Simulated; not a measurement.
**Ge2Mo and its competing phases**

Method: DFT PBE, scalar-relativistic, plane waves, PAW. All cells share a 420 eV cutoff and Γ-centred k meshes spaced about 0.3 Å⁻¹ or finer (0.25 for metals, 2π included). No spin polarisation.

Formation energies are uncorrected and refer to the elements' standard structures at the same level.

Temperature and zero-point effects are left out. For metals, differences of a few meV/atom aren't resolved.

The competitors are the elements and 3 reference phases of this chemical system (from databases or known types: Ge2Mo, Ge3Mo5, GeMo3), relaxed at the same level; other known phases may be missing.

The candidate was reached from: random cell.

```
Ge Mo
1.0
    -1.66831    1.66831    4.14360
     1.66831   -1.66831    4.14360
     1.66831    1.66831   -4.14360
Ge Mo
2 1
Direct
  0.66168 0.66168 0.00000
  0.33831 0.33831 0.00000
  0.00000 0.00000 0.00000
```

Problem. Is it stable, and against what?

Solution. Not the lowest form: another structure of the same formula lies lower. Its formation energy is -0.141 eV/atom. The lowest competing phase at this composition is this:

| phase | space group | source | share of atoms | ΔE_f (eV/atom) |
| --- | --- | --- | --- | --- |
| Ge2Mo | Pnma (No. 62) | COD | 1.0000 | -0.162 |

The candidate lies 21 meV/atom above this phase. The same end was reached from a Materials Project cell. That margin is within the range where metastable phases are often made. Phonons aren't part of this comparison. It has the MoSi2 (C11b) type.
